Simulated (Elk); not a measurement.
ScRu: equation of state with PBE

The system is ScRu.

```
Ru Sc
1.0
     3.20300    0.00000    0.00000
     0.00000    3.20300    0.00000
     0.00000    0.00000    3.20300
Ru Sc
1 1
Direct
  0.00000 0.00000 0.00000
  0.50000 0.50000 0.50000
```

```json
{"Program": "Elk 11.2.3 (patched build)", "Task": "equation of state", "Functional": "PBE", "Potentials or basis": "APW+lo with extra local orbitals", "rgkmax": "8", "k mesh": "8 × 8 × 8", "Occupations": "fermi-dirac, width 0.05 eV", "Spin": "no spin polarisation", "Muffin-tin radii": "Ru 2.55, Sc 2.36 bohr", "gmaxvr": "16", "lmaxapw": "10", "lmaxo": "8", "nrmtscf": "1.5", "nxlo": "2", "lorbcnd": "yes", "nempty": "8", "epspot": "1e-06", "epsengy": "1e-05", "maxscl": "120", "tforce": "yes"}
```

```
Equilibrium volume : 16.51 Å³/atom (rough: see the caveat)
Bulk modulus       : 144 GPa (rough)
```

Energy against volume, from the lowest point:
| volume (Å³/atom) | energy (meV/atom) |
| --- | --- |
| 15.444 | 34.24 |
| 15.773 | 16.44 |
| 16.102 | 4.68 |
| 16.430 | 0.00 |
| 16.759 | 1.94 |
| 17.087 | 9.20 |
| 17.416 | 20.63 |

All runs of the series together: 100 s on 4 threads of Arm Neoverse V2, with other jobs on the host.

Caveat: the basis is too light for moduli.
